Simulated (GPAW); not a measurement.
Runs of GPAW 26.7.0 on TiSe. The structure is hexagonal, space group P6_3/mmc (No. 194). The conventional cell has a = 3.559 Å, b = 3.559 Å, c = 6.220 Å, α = 90.00°, β = 90.00°, γ = 120.00°. Se (site symmetry -6m2) is surrounded by 6 Ti at 2.58 Å. Ti (site symmetry -3m) is surrounded by 6 Se at 2.58 Å. 

```csv
task,level,potentials or basis,cell,k mesh,band path,band points,optimizer,fmax,max steps,gap on the mesh (eV),pressure (GPa),relaxed volume (Å³/atom)
band structure,LDA,"the program's PAW data sets (release 1.2.1) made for this functional, pw",as given,7 × 7 × 4,"GMKGALHA,LM,KH",80,-,-,-,-,(a),-
relaxation of cell and atoms,PBEsol+D3(BJ),"PAW data sets generated in the run's folder for this functional, pw",relaxed,6 × 6 × 3,-,-,BFGS,0.02 eV/Å,60,none,0.0,15.83
single point,PBEsol,"PAW data sets generated in the run's folder for this functional, pw",as given,9 × 9 × 5,-,-,-,-,-,none,-0.6,-
relaxation of cell and atoms,PBEsol+D3(BJ)+ATM,"PAW data sets generated in the run's folder for this functional, pw",relaxed,6 × 6 × 3,-,-,BFGS,0.02 eV/Å,60,none,0.0,(c)
relaxation of cell and atoms,PBEsol,"PAW data sets generated in the run's folder for this functional, pw",relaxed,6 × 6 × 3,-,-,BFGS,0.02 eV/Å,60,none,0.1,16.50
relaxation of cell and atoms,PBEsol+D4,"PAW data sets generated in the run's folder for this functional, pw",relaxed,6 × 6 × 3,-,-,BFGS,0.02 eV/Å,60,none,0.1,(b)
relaxation of cell and atoms,PBEsol+D3,"PAW data sets generated in the run's folder for this functional, pw",relaxed,6 × 6 × 3,-,-,BFGS,0.02 eV/Å,60,none,-0.1,16.18
band structure,PBEsol,"PAW data sets generated in the run's folder for this functional, pw",as given,7 × 7 × 4,"GMKGALHA,LM,KH",80,-,-,-,-,-0.7,-
```

Alike in all rows: no spin polarisation; cutoff (eV) 600; smearing fermi-dirac 0.05 eV.

Problem. Estimate the missing entries.

Solution. (a) -4.1; (b) 16.24; (c) 15.95.

Caveats: the real-space grid changes only in steps as the cell moves (some runs); pairwise dispersion overbinds metals, which lowers pressure and volume (some runs).

A k mesh can miss the band edges, and the runs leave out spin-orbit coupling on Se.

A gap of «none» marks a metal or a gap under the smearing width.

Not every run made on this cell is shown here.

Time and hardware: 8 timed runs behind this (inputs of 4 atoms) needed 85 s to 4.8 min of wall time each (median 3 min), on one thread of Arm Neoverse V1 or Arm Neoverse V2. Among them: PBEsol single point, 85 s; PBEsol band structure, 2.2 min; LDA band structure, 2.3 min; PBEsol cell relaxation, 3.1 min; PBEsol+D3(BJ) cell relaxation, 3.6 min; PBEsol+D4 cell relaxation, 4.8 min. The times give a sense of scale, and aren't a controlled comparison. The hosts were shared with other jobs, which can slow a run.
